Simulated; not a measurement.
## Relaxing SnPd2

Level of theory: DFT PBE, scalar-relativistic, plane waves, PAW. Cutoff 420 eV, Γ-centred k mesh, Gaussian smearing, no spin polarisation in the final step.

The start is a database structure of SnPd2, space group Pnma (No. 62).

```yaml
crystal:
  lattice:
    - [5.67275, 0.00000, 0.00000]
    - [0.00000, 4.36725, 0.00000]
    - [0.00000, 0.00000, 8.16829]
  atoms:
    - { symbol: Sn, position: [0.79659, 0.75000, 0.88729] }
    - { symbol: Sn, position: [0.20341, 0.25000, 0.11271] }
    - { symbol: Sn, position: [0.29659, 0.75000, 0.61271] }
    - { symbol: Sn, position: [0.70341, 0.25000, 0.38729] }
    - { symbol: Pd, position: [0.45057, 0.75000, 0.29193] }
    - { symbol: Pd, position: [0.54943, 0.25000, 0.70807] }
    - { symbol: Pd, position: [0.95057, 0.75000, 0.20807] }
    - { symbol: Pd, position: [0.04943, 0.25000, 0.79193] }
    - { symbol: Pd, position: [0.32681, 0.75000, 0.94104] }
    - { symbol: Pd, position: [0.67319, 0.25000, 0.05896] }
    - { symbol: Pd, position: [0.82681, 0.75000, 0.55896] }
    - { symbol: Pd, position: [0.17319, 0.25000, 0.44104] }
```

Steps on the 8×8×6 mesh (12 atoms). 4 of 5 steps are shown, and the free energy counts from the last. Trial steps that were taken back and renewals of the plane-wave basis can be among the rows.

| step | ΔF (meV/atom) | V (Å³/atom) | P (GPa) | largest force component (eV/Å) |
| --- | --- | --- | --- | --- |
| 1 | 4.5 | 16.86 | 3.46 | 0.057 |
| 2 | 9.8 | 17.92 | -4.43 | 0.029 |
| 3 | 0.3 | 17.31 | -0.29 | 0.008 |
| 5 | 0.0 | 17.28 | -0.02 | 0.004 |

A final relaxation ran on a 8×8×6 mesh. The relaxed crystal, Pnma (No. 62):

Space group Pnma (No. 62). a = 5.748 Å, b = 4.376 Å, c = 8.242 Å, α = 90.00°, β = 90.00°, γ = 90.00°
| atom | site | symmetry | x | y | z |
| --- | --- | --- | --- | --- | --- |
| Sn | 4c | .m. | 0.7956 | 0.7500 | 0.8878 |
| Pd | 4c | .m. | 0.4512 | 0.7500 | 0.2917 |
| Pd | 4c | .m. | 0.3281 | 0.7500 | 0.9402 |

| Item | Value |
| --- | --- |
| Volume per atom | 17.28 Å³ |
| Density | 10.62 g/cm³ |
| Energy over the elements | -0.53 eV/atom |
| Gap on the 8×8×6 mesh | 0 eV (a metal) |

Formation energies are uncorrected and refer to the elements' standard structures at the same level.

The final run used a 8×8×6 mesh on its 12-atom cell and 0.10 eV smearing. For metals, differences of a few meV/atom aren't resolved.

Symmetry constrained the relaxation, so the result can be a saddle point.

Cost: 2 runs of about 15 core-minutes in all, on Arm Neoverse V1 (shared hosts).